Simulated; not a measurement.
**TiSe2: lattice vibrations and screening**

The task, for TiSe2: find the equilibrium cell, tighten the relaxation for response calculations and compute the phonons at Γ and, if it has a gap, its response to an electric field.

Method: DFT r2SCAN+D3(BJ), scalar-relativistic, plane waves, PAW.

**Measured values to compare with.**

“Effect of Cu intercalation and pressure on excitonic interaction in 1T-TiSe2”, 2019, arxiv:1902.02046 reports, for a bulk crystal of TiSe2 at 300 K: lattice constant a 3.5395 ± 0.0003 Å.

“Drastic suppression of CDW (charge density wave) by Pd addition in TiSe2”, 2022, arxiv:2211.04751 reports, for a powder of TiSe2: lattice constant c 6.011 ± 0.004 Å.

How close the calculation comes is told below.

## Step 1: Starting point

The structure is trigonal, space group P-3m1 (No. 164). Conventional cell: a = 3.533 Å, b = 3.533 Å, c = 5.995 Å, α = 90.00°, β = 90.00°, γ = 120.00°. Ti (site symmetry -3m) is surrounded by 6 Se at 2.53 Å. Se (site symmetry 3m) has 3 Ti at 2.53 Å as nearest neighbours.

Coordinates:

```
Ti Se
1.0
     3.53300    0.00000    0.00000
    -1.76650    3.05967    0.00000
     0.00000    0.00000    5.99500
Ti Se
1 2
Direct
  0.00000 0.00000 0.00000
  0.33333 0.66667 0.25000
  0.66667 0.33333 0.75000
```

Source of the structure: the Crystallography Open Database.

## Step 2: Probe: one point at the start

input.yaml

```yaml
crystal:
  lattice:
    - [3.533, 0.0, 0.0]
    - [-1.7665, 3.0596677516, 0.0]
    - [0.0, 0.0, 5.995]
  atoms:
    - { symbol: Ti, position: [0.0, 0.0, 0.0] }
    - { symbol: Se, position: [0.3333333333, 0.6666666667, 0.25] }
    - { symbol: Se, position: [0.6666666667, 0.3333333333, 0.75] }
basis:
  ecutwfc: 500
kpoints:
  mp_grid: { grid: [6, 6, 4] }
hamiltonian:
  xc: r2scan
  dispersion: d3bj
scf:
  occupations: { method: gaussian, width: 0.1 }
output:
  forces: true
  stress: true
  eigenvalues: true
```

Run with:

```
$ dft run input.yaml --threads 2 --pin off --max-ram 5120MiB --backend cpu --events-out ev --progress --plain --runs-dir out
```

Log, shortened:

```text
Warning: the engine holds no damping parameters fitted to this dispersion correction and functional, so the run takes those fitted to r2scan beside the three-body term, which d3bj leaves out (hamiltonian.dispersion, under Limitations)
Warning: RAYON_NUM_THREADS=2 ignored (pool sized by the plan → 2); use --threads N
[...]
Pseudopotentials: kind: paw
Pseudopotential: Ti, paw, valence charge 12, recommended cutoff 500 eV (meta_gga), Ti.paw
Pseudopotential: Se, paw, valence charge 16, recommended cutoff 500 eV (meta_gga), Se.paw
Functional definition: r2SCAN
[...]
Crystal: 3 atoms, lattice volume = 64.805 Å³
Basis set: ecut = 500 eV, 1641 PW (Γ), exchange–correlation on 108×108×180 points (64 copies of the dense FFT grid, shifted against one another)
Bands: 27, of which v1, the nominal top of the filled ones, is band 22 counted from 1 (21 counted from 0)
Symmetry: 12 space group operations
Space group: P-3m1 (ITA 164), of the structure as read, at distance tolerance 4.0e-5 Å
k-points: 24 of 144
[...]
SCF iter   1: F=—  HF=-13465.143147 eV  |F-HF|=—  |Δ(HF+E_count)|=         —  Δρ=2.72e-2  dr2=9.62e-1  dr2_τ=3.89e-2  ethr=1.77e-3  ⟨swp⟩=5.0  Hψ=2399  notcnv=0
[...]
SCF iter   9: F=-13465.085515 eV  HF=-13465.085515 eV  |F-HF|=5.18e-10  |Δ(HF+E_count)|=   1.19e-8  Δρ=1.17e-6  dr2=7.80e-10  dr2_τ=5.94e-11  ethr=2.27e-10  ⟨swp⟩=3.9  Hψ=1899  notcnv=0
[...]
SCF converged after 9 iterations
Free energy (F): -13465.085515 eV
[...]
E sigma→0 (E₀):  -13465.082133 eV
Entropy (-TS):   -0.006765 eV (-2.255 meV/atom)
Fermi energy:    9.697297 eV
[...]
--- Forces (eV/Å), atoms counted from 1 ---
  atom   1  Ti    -0.00000000     0.00000000     0.00000000
  atom   2  Se     0.00000000    -0.00000000     0.31037005
  atom   3  Se     0.00000000     0.00000000    -0.31037005
[...]
--- Stress (GPa, compression-positive) ---
        0.691540      -0.000000       0.000000
        0.000000       0.691540       0.000000
        0.000000       0.000000       2.456140
  P = ⅓ Tr σ = 1.2797 GPa (12.797 kbar)
--- Band table (eV; the first three rows and the last of 24) ---
  k-point 0: bands = ["-50.5470", "-38.5608", "-38.5608", "-38.5604", "-38.5604", "-38.5459", "-38.5459", "-38.5450", "-38.5450", "-38.5370", "-38.5364", "-25.7182", "-25.6981", "-25.6981", "-5.0774", "-3.5333", "3.9972", "6.8830", "6.8830", "9.6395", "9.9014", "9.9014", "10.0861", [...]
[...]
```

It took 2.6 s on 2 threads of Intel Xeon Platinum 8488C (Sapphire Rapids), shared host; peak memory 0.58 GiB.

From the probe: pressure 1.3 GPa, largest force 0.31 eV/Å, gap on this mesh none (metal). The gap decides the next run's mesh: 15×15×8 points.

## Step 3: The relaxation

Edit input.yaml of step 2 so:

```diff
@@ -12,3 +12,3 @@
 kpoints:
-  mp_grid: { grid: [6, 6, 4] }
+  mp_grid: { grid: [15, 15, 8] }
 hamiltonian:
@@ -22 +22,6 @@
   eigenvalues: true
+relax:
+  adjacent_minimum: "off"
+  f_tol: 0.005
+  max_steps: 80
+  cell: { stress_tol: 0.05 }
```

Run with:

```
$ dft run input.yaml --threads 2 --pin off --max-ram 5120MiB --backend cpu --events-out ev --progress --plain --runs-dir out
```

Log:

```text
Warning: the engine holds no damping parameters fitted to this dispersion correction and functional, so the run takes those fitted to r2scan beside the three-body term, which d3bj leaves out (hamiltonian.dispersion, under Limitations)
Warning: RAYON_NUM_THREADS=2 ignored (pool sized by the plan → 2); use --threads N
Engine: dft, x86_64-unknown-linux-gnu
[... 4 set-up lines as earlier in the session ...]
  parameter k0 = 0.174
  parameter k1 = 0.065
  parameter a1 = 4.9479
  exchange = r2scan_x(k0 = k0, k1 = k1, a1 = a1)
  correlation = r2scan_c
Crystal: 3 atoms, lattice volume = 64.805 Å³
Basis set: ecut = 500 eV, 1641 PW (Γ), exchange–correlation on 108×108×180 points (64 copies of the dense FFT grid, shifted against one another)
Bands: 27, of which v1, the nominal top of the filled ones, is band 22 counted from 1 (21 counted from 0)
[... 2 set-up lines as earlier in the session ...]
k-points: 192 of 1800
Non-local potential: Ti, projectors of the file, l = 0: 3, l = 1: 2, l = 2: 3, l = 3: 1
Non-local potential: Se, projectors of the file, l = 0: 2, l = 1: 2, l = 2: 3, l = 3: 1
PAW form: soft (Blöchl's): semilocal exchange-correlation on the pseudo side does not see the compensation charge
PAW frozen core: Ti, regenerated for the run's functional (the file was generated under x = pbe(κ = 0.804, μ = 0.2195149727645171), c = pbe(β = 0.06672455060314922))
PAW frozen core: Se, regenerated for the run's functional (the file was generated under x = pbe(κ = 0.804, μ = 0.2195149727645171), c = pbe(β = 0.06672455060314922))
PAW one-centre angular grid: Ti, 590 points (default); XC on 160 Gauss nodes
PAW one-centre angular grid: Se, 590 points (default); XC on 160 Gauss nodes
Initial density: superposition of atomic densities (neutral atoms: chi_scale 0, normalization atom), corrected by the library's trained network
Initial wavefunctions: pseudopotential atomic-orbital guess
Functional: x = r2scan, c = r2scan; τ floored in thin density (d = 2e-4 eV/Å³)
SCF iter   1: F=—  HF=-13465.167640 eV  |F-HF|=—  |Δ(HF+E_count)|=         —  Δρ=2.67e-2  dr2=9.27e-1  dr2_τ=3.81e-2  ethr=1.77e-3  ⟨swp⟩=5.0  Hψ=19034  notcnv=0
preconditioner: auto → Kerker (q_TF=auto, 2.558 Å⁻¹)  [metal: Δε(μ)=0.031 eV  Ē_g=8.006 eV  σ=0.100 eV  W_gap=0.17  n_scr=22 (ndim 8)  ℏωp=18.5 eV  f_vac=0.039  D(μ)=0.15/eV (n_scr^D=0)]
SCF iter   2: F=—  HF=-13465.107882 eV  |F-HF|=—  |Δ(HF+E_count)|=   5.98e-2  Δρ=1.01e-2  dr2=6.00e-2  dr2_τ=2.32e-2  ethr=1.77e-3  ⟨swp⟩=2.2  Hψ=8140  notcnv=0  defer=142
preconditioner: auto → LDOS  [metal: Δε(μ)=0.011 eV  Ē_g=7.511 eV  σ=0.100 eV  W_gap=0.06  n_scr=22 (ndim 8)  ℏωp=18.5 eV  f_vac=0.043  D(μ)=0.56/eV (n_scr^D=2)  β→1.0]
SCF iter   3: F=—  HF=-13465.107153 eV  |F-HF|=—  |Δ(HF+E_count)|=   7.29e-4  Δρ=1.87e-3  dr2=2.78e-3  dr2_τ=2.21e-4  ethr=1.36e-4  ⟨swp⟩=2.0  Hψ=7972  notcnv=0  defer=142
SCF iter   4: F=—  HF=-13465.107537 eV  |F-HF|=—  |Δ(HF+E_count)|=   3.85e-4  Δρ=8.19e-4  dr2=9.28e-4  dr2_τ=1.85e-5  ethr=6.31e-6  ⟨swp⟩=2.9  Hψ=9486  notcnv=0  defer=142
SCF iter   5: F=—  HF=-13465.107520 eV  |F-HF|=—  |Δ(HF+E_count)|=   1.70e-5  Δρ=3.20e-4  dr2=1.30e-4  dr2_τ=2.75e-6  ethr=2.11e-6  ⟨swp⟩=2.0  Hψ=6193  notcnv=0  defer=142
SCF iter   6: F=—  HF=-13465.107511 eV  |F-HF|=—  |Δ(HF+E_count)|=   9.48e-6  Δρ=7.64e-5  dr2=5.78e-6  dr2_τ=2.53e-7  ethr=2.95e-7  ⟨swp⟩=1.8  Hψ=5567  notcnv=0  defer=142
SCF iter   7: F=—  HF=-13465.107511 eV  |F-HF|=—  |Δ(HF+E_count)|=   4.50e-7  Δρ=3.01e-5  dr2=9.99e-7  dr2_τ=1.11e-8  ethr=1.31e-8  ⟨swp⟩=1.2  Hψ=5227  notcnv=0  defer=142
SCF iter   8: F=-13465.107511 eV  HF=-13465.107511 eV  |F-HF|=2.61e-9  |Δ(HF+E_count)|=   7.44e-8  Δρ=1.63e-6  dr2=1.72e-9  dr2_τ=3.57e-10  ethr=2.27e-10  ⟨swp⟩=6.5  Hψ=19421  notcnv=0
SCF 1 converged in 8 iterations: F = -13465.107511 eV  dr2 = 1.72e-9
relax step   1: F+E_penalty+E_count = -13465.10751114 eV  Δ(F+E_penalty+E_count) = +0.000e0 eV  max|allowed force component| = 2.598e-1 eV/Å  Δτ_max = 0.0000 Å  P = +1.362 GPa  Ω = 64.805 Å³  (8 SCF iters, dr2 threshold 1.00e-7 eV, accepted)
Crystal: 3 atoms, lattice volume = 64.416 Å³
Basis set: ecut = 500 eV, 1629 PW (Γ), exchange–correlation on 108×108×180 points (64 copies of the dense FFT grid, shifted against one another)
Initial density: handed on by an earlier stage of this run
Initial wavefunctions: those handed on with the density
iter 1 solved again at ethr=2.37e-5 eV; its pass at ethr=3.10e-3 eV (dr2=1.04e-2 eV) is discarded
SCF iter   1: F=—  HF=-13465.104364 eV  |F-HF|=—  |Δ(HF+E_count)|=         —  Δρ=3.31e-3  dr2=1.08e-2  dr2_τ=9.93e-3  ethr=2.37e-5  ⟨swp⟩=1.1  Hψ=20352  notcnv=0
preconditioner: auto → LDOS  [metal: Δε(μ)=0.010 eV  Ē_g=7.520 eV  σ=0.100 eV  W_gap=0.06  n_scr=22 (ndim 8)  ℏωp=18.5 eV  f_vac=0.028  D(μ)=0.62/eV (n_scr^D=2)  β→1.0]
SCF iter   2: F=—  HF=-13465.111224 eV  |F-HF|=—  |Δ(HF+E_count)|=   6.86e-3  Δρ=4.10e-3  dr2=3.89e-2  dr2_τ=6.56e-4  ethr=2.37e-5  ⟨swp⟩=2.0  Hψ=10176  notcnv=0  recentre
SCF iter   3: F=—  HF=-13465.105480 eV  |F-HF|=—  |Δ(HF+E_count)|=   5.74e-3  Δρ=1.33e-3  dr2=1.73e-3  dr2_τ=3.32e-5  ethr=2.37e-5  ⟨swp⟩=3.0  Hψ=10222  notcnv=0
SCF iter   4: F=—  HF=-13465.105455 eV  |F-HF|=—  |Δ(HF+E_count)|=   2.44e-5  Δρ=2.78e-4  dr2=4.39e-5  dr2_τ=4.11e-6  ethr=3.94e-6  ⟨swp⟩=2.0  Hψ=6262  notcnv=0
SCF iter   5: F=—  HF=-13465.105461 eV  |F-HF|=—  |Δ(HF+E_count)|=   6.22e-6  Δρ=6.64e-5  dr2=2.19e-6  dr2_τ=1.39e-7  ethr=9.97e-8  ⟨swp⟩=3.0  Hψ=9479  notcnv=0
SCF iter   6: F=-13465.105462 eV  HF=-13465.105462 eV  |F-HF|=2.94e-8  |Δ(HF+E_count)|=   1.03e-6  Δρ=1.37e-5  dr2=1.14e-7  dr2_τ=4.28e-9  ethr=6.82e-10  ⟨swp⟩=5.4  Hψ=19643  notcnv=0
SCF 2 converged in 6 iterations: F = -13465.105462 eV  dr2 = 1.14e-7
relax step   2: F+E_penalty+E_count = -13465.10546240 eV  Δ(F+E_penalty+E_count) = +2.049e-3 eV  max|allowed force component| = 2.765e-1 eV/Å  Δτ_max = 0.0464 Å  P = -0.531 GPa  Ω = 64.416 Å³  energy of the carried Pulay correction = +7.276e-5 eV  (6 SCF iters, dr2 threshold 3.00e-7 eV, rejected (line search))
Crystal: 3 atoms, lattice volume = 65.295 Å³
Basis set: ecut = 500 eV, 1653 PW (Γ), exchange–correlation on 108×108×180 points (64 copies of the dense FFT grid, shifted against one another)
iter 1 solved again at ethr=4.99e-5 eV; its pass at ethr=3.10e-3 eV (dr2=2.20e-2 eV) is discarded
SCF iter   1: F=—  HF=-13465.106591 eV  |F-HF|=—  |Δ(HF+E_count)|=         —  Δρ=3.58e-3  dr2=2.06e-2  dr2_τ=7.07e-3  ethr=4.99e-5  ⟨swp⟩=1.0  Hψ=20969  notcnv=0
preconditioner: auto → LDOS  [metal: Δε(μ)=0.030 eV  Ē_g=7.558 eV  σ=0.100 eV  W_gap=0.17  n_scr=22 (ndim 8)  ℏωp=18.4 eV  f_vac=0.045  D(μ)=0.43/eV (n_scr^D=2)  β→1.0]
SCF iter   2: F=—  HF=-13465.131414 eV  |F-HF|=—  |Δ(HF+E_count)|=   2.48e-2  Δρ=9.08e-3  dr2=1.54e-1  dr2_τ=3.42e-3  ethr=4.67e-5  ⟨swp⟩=3.0  Hψ=12228  notcnv=0  recentre
SCF iter   3: F=—  HF=-13465.113396 eV  |F-HF|=—  |Δ(HF+E_count)|=   1.80e-2  Δρ=1.48e-3  dr2=2.53e-3  dr2_τ=2.31e-5  ethr=4.67e-5  ⟨swp⟩=2.2  Hψ=7710  notcnv=0
SCF iter   4: F=—  HF=-13465.113243 eV  |F-HF|=—  |Δ(HF+E_count)|=   1.53e-4  Δρ=2.21e-4  dr2=2.26e-5  dr2_τ=1.62e-6  ethr=5.76e-6  ⟨swp⟩=2.1  Hψ=5996  notcnv=0
SCF iter   5: F=—  HF=-13465.113251 eV  |F-HF|=—  |Δ(HF+E_count)|=   8.58e-6  Δρ=6.12e-5  dr2=1.15e-6  dr2_τ=5.01e-8  ethr=5.13e-8  ⟨swp⟩=3.0  Hψ=9042  notcnv=0
SCF iter   6: F=—  HF=-13465.113252 eV  |F-HF|=—  |Δ(HF+E_count)|=   8.17e-7  Δρ=1.14e-5  dr2=1.77e-7  dr2_τ=8.59e-9  ethr=2.60e-9  ⟨swp⟩=3.0  Hψ=9385  notcnv=0
SCF iter   7: F=—  HF=-13465.113252 eV  |F-HF|=—  |Δ(HF+E_count)|=   2.09e-8  Δρ=2.73e-6  dr2=6.05e-9  dr2_τ=2.77e-10  ethr=4.02e-10  ⟨swp⟩=2.0  Hψ=9198  notcnv=0
SCF iter   8: F=—  HF=-13465.113252 eV  |F-HF|=—  |Δ(HF+E_count)|=   1.47e-9  Δρ=5.67e-7  dr2=7.96e-11  dr2_τ=6.64e-12  ethr=1.37e-11  ⟨swp⟩=2.4  Hψ=7561  notcnv=0
SCF iter   9: F=—  HF=-13465.113252 eV  |F-HF|=—  |Δ(HF+E_count)|=  1.95e-10  Δρ=1.76e-7  dr2=3.60e-11  dr2_τ=7.21e-13  ethr=1.00e-12  ⟨swp⟩=6.1  Hψ=23562  notcnv=0
SCF iter  10: F=-13465.113252 eV  HF=-13465.113252 eV  |F-HF|=5.46e-12  |Δ(HF+E_count)|=  3.64e-12  Δρ=2.71e-8  dr2=1.06e-12  dr2_τ=3.19e-14  ethr=1.00e-12  ⟨swp⟩=5.0  Hψ=20129  notcnv=0
SCF 3 converged in 10 iterations: F = -13465.113252 eV  dr2 = 1.06e-12
relax step   3: F+E_penalty+E_count = -13465.11325209 eV  Δ(F+E_penalty+E_count) = -5.741e-3 eV  max|allowed force component| = 1.497e-3 eV/Å  Δτ_max = 0.0121 Å  P = +0.036 GPa  Ω = 65.295 Å³  energy of the carried Pulay correction = -9.111e-5 eV  (10 SCF iters, accepted)
Crystal: 3 atoms, lattice volume = 65.377 Å³
Basis set: ecut = 500 eV, 1655 PW (Γ), exchange–correlation on 108×108×180 points (64 copies of the dense FFT grid, shifted against one another)
iter 1 solved again at ethr=2.40e-7 eV; its pass at ethr=3.10e-3 eV (dr2=1.06e-4 eV) is discarded
SCF iter   1: F=—  HF=-13465.113223 eV  |F-HF|=—  |Δ(HF+E_count)|=         —  Δρ=2.36e-4  dr2=1.02e-4  dr2_τ=3.11e-5  ethr=2.40e-7  ⟨swp⟩=2.1  Hψ=21207  notcnv=0
preconditioner: auto → LDOS  [metal: Δε(μ)=0.032 eV  Ē_g=7.533 eV  σ=0.100 eV  W_gap=0.18  n_scr=22 (ndim 8)  ℏωp=18.4 eV  f_vac=0.043  D(μ)=0.47/eV (n_scr^D=2)  β→1.0]
SCF iter   2: F=—  HF=-13465.113334 eV  |F-HF|=—  |Δ(HF+E_count)|=   1.11e-4  Δρ=6.08e-4  dr2=6.78e-4  dr2_τ=1.62e-5  ethr=2.31e-7  ⟨swp⟩=3.0  Hψ=10204  notcnv=0  recentre
SCF iter   3: F=—  HF=-13465.113252 eV  |F-HF|=—  |Δ(HF+E_count)|=   8.15e-5  Δρ=3.98e-5  dr2=9.22e-7  dr2_τ=4.23e-8  ethr=2.31e-7  ⟨swp⟩=2.0  Hψ=6357  notcnv=0
SCF iter   4: F=—  HF=-13465.113250 eV  |F-HF|=—  |Δ(HF+E_count)|=   2.69e-6  Δρ=1.22e-5  dr2=6.57e-8  dr2_τ=5.85e-9  ethr=2.10e-9  ⟨swp⟩=2.0  Hψ=6823  notcnv=0
SCF iter   5: F=-13465.113250 eV  HF=-13465.113250 eV  |F-HF|=1.06e-10  |Δ(HF+E_count)|=   3.31e-8  Δρ=3.10e-6  dr2=4.52e-9  dr2_τ=5.56e-10  ethr=1.96e-11  ⟨swp⟩=4.5  Hψ=19553  notcnv=0
SCF 4 converged in 5 iterations: F = -13465.113250 eV  dr2 = 4.52e-9
relax step   4: F+E_penalty+E_count = -13465.11324980 eV  Δ(F+E_penalty+E_count) = +2.290e-6 eV  max|allowed force component| = 1.003e-4 eV/Å  Δτ_max = 0.0013 Å  P = -0.004 GPa  Ω = 65.377 Å³  energy of the carried Pulay correction = -1.061e-4 eV  (5 SCF iters, dr2 threshold 8.64e-9 eV, accepted)
Initial wavefunctions: pseudopotential atomic-orbital guess (no wavefunctions were taken with the density)
iter 1 solved again at ethr=1.23e-7 eV; its pass at ethr=3.10e-3 eV (dr2=5.41e-5 eV) is discarded
SCF iter   1: F=—  HF=-13465.113336 eV  |F-HF|=—  |Δ(HF+E_count)|=         —  Δρ=5.84e-5  dr2=5.17e-8  dr2_τ=1.22e-7  ethr=1.23e-7  ⟨swp⟩=3.1  Hψ=31380  notcnv=0
preconditioner: auto → LDOS  [metal: Δε(μ)=0.029 eV  Ē_g=7.531 eV  σ=0.100 eV  W_gap=0.16  n_scr=22 (ndim 8)  ℏωp=18.4 eV  f_vac=0.043  D(μ)=0.48/eV (n_scr^D=2)  β→1.0]
SCF iter   2: F=—  HF=-13465.113354 eV  |F-HF|=—  |Δ(HF+E_count)|=   1.79e-5  Δρ=6.34e-6  dr2=6.14e-8  dr2_τ=1.52e-9  ethr=1.18e-10  ⟨swp⟩=2.7  Hψ=9796  notcnv=0
SCF iter   3: F=—  HF=-13465.113354 eV  |F-HF|=—  |Δ(HF+E_count)|=   7.12e-9  Δρ=9.16e-6  dr2=1.31e-7  dr2_τ=3.84e-9  ethr=1.18e-10  ⟨swp⟩=2.0  Hψ=6357  notcnv=0
SCF iter   4: F=—  HF=-13465.113354 eV  |F-HF|=—  |Δ(HF+E_count)|=   1.58e-8  Δρ=5.31e-7  dr2=5.09e-11  dr2_τ=4.28e-11  ethr=1.18e-10  ⟨swp⟩=2.0  Hψ=6299  notcnv=0
SCF iter   5: F=-13465.113354 eV  HF=-13465.113354 eV  |F-HF|=9.09e-12  |Δ(HF+E_count)|=   1.09e-9  Δρ=9.97e-8  dr2=6.68e-12  dr2_τ=6.75e-13  ethr=1.00e-12  ⟨swp⟩=6.1  Hψ=24159  notcnv=0
SCF 5 converged in 5 iterations: F = -13465.113354 eV  dr2 = 6.68e-12
relax step   5: F+E_penalty+E_count = -13465.11335419 eV  Δ(F+E_penalty+E_count) = -1.044e-4 eV  max|allowed force component| = 1.434e-4 eV/Å  Δτ_max = 0.0000 Å  P = -0.003 GPa  Ω = 65.377 Å³  stress off target by 6.85e-3 GPa  SCF on the basis re-selected at this cell (its energy is not comparable with the rows above)  (5 SCF iters)
basis re-selected at this cell: Δ(F+E_penalty+E_count) = -1.044e-4 eV, ΔP = +0.001 GPa vs the last step (what re-selecting the basis moved, of the pressure what is left beyond the Pulay correction that the steps carried, after the strain that the cell walked since its last selection, with what the two solves' SCF thresholds leave and, on support functions, any second-order correction that the steps lacked; it is no measure of the basis error at this ecutwfc). This SCF's stress stands 6.85e-3 GPa from its target on what of the cell is left free (relax.cell.stress_tol is 5.00e-2 GPa) and its largest allowed force component is 1.43e-4 eV/Å (relax.f_tol is 5.00e-3 eV/Å): within both
SCF converged after 5 iterations
Free energy (F): -13465.113354 eV
Harris-Foulkes:  -13465.113354 eV  (|F-HF|=9.09e-12)
Internal energy: -13465.110955 eV  (E = F + TS)
E sigma→0 (E₀):  -13465.112154 eV
Entropy (-TS):   -0.002399 eV (-0.800 meV/atom)
Fermi energy:    9.489021 eV
--- Per-component energies (eV) ---
  E_band       = -966.696376
  E_kinetic    = 510.685535
  E_local      = -5840.696902  (includes V_loc(G=0)·N_el)
  E_nonlocal   = -1185.444351
  E_hartree    = 2819.648034
  E_xc         = -291.242081
  E_vxc        = -346.318582  (∫ρ·V_xc dr)
  E_paw        = -4905.179416  (= ΣΔE_a)
  E_vpaw       = 236.401797  (= ΣTr[D̂ρ^β])
  E_aug_tail   = -0.000329  (compensation charges beyond the density's cutoff)
  E_vtau       = 19.380510  (kinetic-family band-sum trace: ∫τ·v_τ [+ j·A + Jᵃ·Aᵃ] dr)
  E_ewald      = -4568.502454
  E_disp       = -0.595992  (pairwise vdW)
  E_core_change = -3.782998  (= ΣΔE_core)
  E_smearing   = -0.002399  (= −TS)
  E_closure    = 0.000000  (closes the sum)
  Σ components = -13465.113354   (vs F -13465.113354, Δ=0.00e0)
--- Forces (eV/Å), atoms counted from 1 ---
  atom   1  Ti     0.00000000     0.00000000     0.00000000
  atom   2  Se    -0.00000000    -0.00000000    -0.00014344
  atom   3  Se     0.00000000     0.00000000     0.00014344
  max |Σ_I F_I| component: 0.00e0 eV/Å
--- Stress (GPa, compression-positive) ---
       -0.006855       0.000000      -0.000000
       -0.000000      -0.006855       0.000000
        0.000000       0.000000       0.005231
  P = ⅓ Tr σ = -0.0028 GPa (-0.028 kbar)
--- Band table (eV; the first three rows and the last of 192) ---
  k-point 0: bands = ["-50.7248", "-38.6619", "-38.6619", "-38.6615", "-38.6615", "-38.6509", "-38.6509", "-38.6501", "-38.6501", "-38.6442", "-38.6437", "-25.8874", "-25.8698", "-25.8698", "-5.1314", "-3.6438", "3.9090", "6.8451", "6.8451", "9.4726", "9.8000", "9.8000", "9.9522", "9.9522", "10.2578", "12.8900", "12.8900"]
  k-point 1: bands = ["-50.7248", "-38.6620", "-38.6620", "-38.6615", "-38.6615", "-38.6508", "-38.6508", "-38.6501", "-38.6501", "-38.6442", "-38.6437", "-25.8874", "-25.8698", "-25.8698", "-5.0951", "-3.7068", "4.0588", "6.8521", "6.8521", "9.0211", "9.7690", "9.7690", "9.9514", "9.9514", "10.4708", "12.9334", "12.9334"]
  k-point 2: bands = ["-50.7248", "-38.6621", "-38.6621", "-38.6614", "-38.6614", "-38.6508", "-38.6508", "-38.6502", "-38.6502", "-38.6441", "-38.6437", "-25.8874", "-25.8699", "-25.8699", "-4.9930", "-3.8715", "4.4780", "6.8691", "6.8691", "8.1873", "9.6978", "9.6978", "9.9479", "9.9479", "10.6913", "13.0375", "13.0375"]
  k-point 191: bands = ["-50.7167", "-38.6613", "-38.6606", "-38.6606", "-38.6598", "-38.6509", "-38.6509", "-38.6505", "-38.6503", "-38.6427", "-38.6427", "-25.9332", "-25.9332", "-25.8629", "-3.3004", "-3.3004", "4.9686", "4.9686", "5.4013", "6.1792", "7.1427", "7.1427", "10.6717", "10.8462", "10.8462", "12.8738", "12.8738"]
--- Relaxed structure (4 steps of the walk, 3 accepted, 1 SCFs on fresh bases) ---
  F+E_penalty+E_count = -13465.11335419 eV   max|allowed force component| = 1.434e-4 eV/Å   (the final SCF, on the basis selected at the relaxed cell)
  cell:  # Å, volume = 65.3765 Å³
    - [3.536761879521562, -3.613880694145877e-33, 0.0]
    - [-1.768380939760781, 3.0629256348020713, -1.6430990558726473e-32]
    - [0.0, -3.219427611005492e-32, 6.035030385677736]
  atoms:
    - { symbol: Ti, position: [1.957007893040543e-35, 3.9341075991613435e-36, -2.0590230357872116e-84] }
    - { symbol: Se, position: [0.3333333333333333, 0.6666666666666666, 0.2518025257048811] }
    - { symbol: Se, position: [0.6666666666666666, 0.3333333333333333, 0.7481974742951187] }
```

It took 61 s on 2 threads of Intel Xeon Platinum 8488C (Sapphire Rapids), shared host; peak memory 0.84 GiB.

Relaxation path:

```
step  E - E(step 1) (eV/cell)  largest force component (eV/Å)  pressure (GPa)  volume (Å³)
   1                   0.0000                          0.2598            1.36        64.80
   2                   0.0020                          0.2765           -0.53        64.42
   3                  -0.0057                          0.0015            0.04        65.30
   4                  -0.0057                          0.0001            0.00        65.38
   5                  -0.0058                          0.0001            0.00        65.38
```

Step 1 is the start. Step 5 repeats the geometry before it on a plane-wave basis chosen anew for that cell, so its energy need not be comparable with the rows above. Step 2 was tried and not accepted.

|  | before | after | change |
| --- | --- | --- | --- |
| a (Å) | 3.533 | 3.537 | +0.1 % |
| b (Å) | 3.533 | 3.537 | +0.1 % |
| c (Å) | 5.995 | 6.035 | +0.7 % |
| volume (Å³/atom) | 21.60 | 21.79 | +0.9 % |
| shortest distance (Å) | 2.531 | 2.545 | +0.6 % |
| space group (0.01 Å) | P-3m1 | P-3m1 | same |

Forces and stress were held to the start's 12 operations: a distortion of lower symmetry was not tested.

(Part 1 of 2 ends here.)
